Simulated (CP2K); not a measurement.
## LaAs under changes of volume

One of the cells (29.090 Å³/atom); the others are scaled copies at fixed shape and fractional positions:

```
CELL_PARAMETERS angstrom
4.34941 0.00000 0.00000
2.17471 3.76670 0.00000
2.17471 1.25557 3.55128
ATOMIC_POSITIONS crystal
La 0.50000 0.50000 0.50000
As 0.00000 0.00000 0.00000
```

| Item | Value |
| --- | --- |
| Program | CP2K 2026.2 |
| Functional | PBE |
| Potentials or basis | GTH_POTENTIALS La GTH-PBE-q11; POTENTIAL_UZH As GTH-PBE-q5; TZVP-MOLOPT-SR-GTH, TZVP-MOLOPT-PBE-GTH basis |
| Density cutoff | 6123 eV |
| k mesh | 8 × 8 × 8 |
| Occupations | fermi-dirac, width 0.05 eV |
| Spin | no spin polarisation |

```csv
volume (Å³/atom),energy over the lowest point (meV/atom),pressure (GPa)
27.345,?,?
27.927,28.03,5.0
28.508,13.02,3.3
29.090,3.86,1.8
29.672,0.00,0.4
30.254,0.93,-0.9
30.836,6.20,-2.0
```

**Question.** What does the run at 27.345 Å³/atom give?

**Answer.** Energy over the lowest point 49.53 meV/atom; pressure 6.9 GPa.

Worked out: A Birch-Murnaghan fit of order 3 (a polynomial in V^(-2/3)) to the other rows has its minimum at 29.84 Å³/atom with B0 = V·E''(V) = 66 GPa and B' = 4.2. It gives 49.56 meV/atom at 27.345 Å³/atom, against the run's 49.53, and -dE/dV = 6.9 GPa, against 6.9.

Energies are extrapolated to zero smearing.

Caveats: the basis of atomic orbitals isn't converged, which shifts pressures, moduli and gaps.

Run times: 7 timed runs behind this (PBE single point; inputs of 2 atoms) needed 68 s to 1.7 min of wall time each (median 90 s), on one thread of Arm Neoverse V1. Launch command: `OMP_NUM_THREADS=1 cp2k.psmp -i laas_eos.inp -o laas_eos.out`. The hosts were shared, so the times are rough.
